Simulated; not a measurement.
TiSi2: the effect of functional

The system is TiSi2.

```
Ti Si
1.0
    -1.48263    1.72347    4.23998
     1.48263   -1.72347    4.23998
     1.48263    1.72347   -4.23998
Ti Si
1 2
Cartesian
  0.0000 0.0000 0.0000
  0.0000 0.0000 5.6822
  0.0000 0.0000 2.7977
```

The cell comes from a database or a generator and needn't be the stable form of this composition.

The cell isn't the ideal one: volume scaled by 1.02.

Alike in all runs:

| Quantity | Value |
| --- | --- |
| Program | unnamed code |
| Task | single point |
| Potentials or basis | all-electron LAPW, scalar-relativistic |
| Cutoff | 199 eV (chosen from the basis error) |
| Basis error allowed | 0.002 eV/atom |
| k mesh | 12 × 12 × 12 |
| Occupations | fermi-dirac, width 0.05 eV |
| Spin | no spin polarisation |

One run gave: pressure -6.2 GPa; largest force 0.08 eV/Å. Which functional did it use?
A. r2SCAN
B. PBEsol
C. LDA

B.

| functional | pressure (GPa) | largest force (eV/Å) |
| --- | --- | --- |
| LDA | -8.9 | 0.13 |
| PBEsol | -6.2 | 0.08 |
| r2SCAN | -5.0 | 0.02 |

Wall times with 3 atoms in the input: PBEsol single point, 28 s; LDA single point, 28 s; r2SCAN single point, 31 s. They ran on 2 threads of Arm Neoverse V1. This isn't a like-for-like benchmark. The hosts were shared, and the program was a development build.
